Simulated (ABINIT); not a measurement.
Wanted: the native input for an ABINIT 10.8.3 (patched build) run.

```yaml
Task: equation of state
Functional: revPBE
Potentials_or_basis: JTH PAW PBE v2.0
Cutoff: 517 eV
k_mesh: 10 × 10 × 10
Occupations: fermi-dirac, width 0.05 eV
Spin: no spin polarisation
Fine-grid_cutoff: 1034.03 eV
Exchange_and_correlation_inside_the_PAW_spheres: full angular mesh (pawxcdev 0, this build's default; the released program takes 1)
```

The system is TaC.

```
Ta C
1.0
     0.00000    2.22300    2.22300
     2.22300    0.00000    2.22300
     2.22300    2.22300    0.00000
Ta C
1 1
Direct
  0.00000 0.00000 0.00000
  0.50000 0.50000 0.50000
```

The input as run:

run.abi

```
ndtset 7
getwfk -1
scalecart1 3*0.9795861087
scalecart2 3*0.9864848297
scalecart3 3*0.9932883884
scalecart4 3*1.0000000000
scalecart5 3*1.0066227096
scalecart6 3*1.0131594038
scalecart7 3*1.0196128224

pp_dirpath "./"
pseudos "Ta.GGA_PBE-JTH.xml, C.GGA_PBE-JTH.xml"

acell 3*1.0 Angstrom
rprim
     0.0000000000     2.2230000000     2.2230000000
     2.2230000000     0.0000000000     2.2230000000
     2.2230000000     2.2230000000     0.0000000000
ntypat 2
znucl 73 6
natom 2
typat 1 2
xred
     0.0000000000     0.0000000000     0.0000000000
     0.5000000000     0.5000000000     0.5000000000

ecut 19.0
pawecutdg 38.0

kptopt 1
ngkpt 10 10 10
nshiftk 1
shiftk 0.0 0.0 0.0

ixc 14

nband 13
occopt 3
tsmear 0.05 eV

nstep 100
tolvrs 1.0e-9

iomode 3
prtwf 1
prtden 0
prteig 0
prtebands 0
```

Potentials or basis: JTH PAW PBE v2.0.

Run with:

```console
$ abinit run.abi > log 2>&1
```

Results of the run:

| Property | Result |
| --- | --- |
| Equilibrium volume | 11.32 Å³/atom |
| Bulk modulus | 315 GPa |
| Pressure derivative of the bulk modulus | 4.3 |

Caveat: pressures at fixed basis lie under the slope of the energies; the PAW data sets were made with another functional, which shifts forces and pressure a little.

Wall time 89 s on 1 thread of Intel(R) Xeon(R) Platinum 8259CL CPU @ 2.50GHz (Skylake/Cascade Lake), with other jobs on the host, peak memory 0.14 GiB.
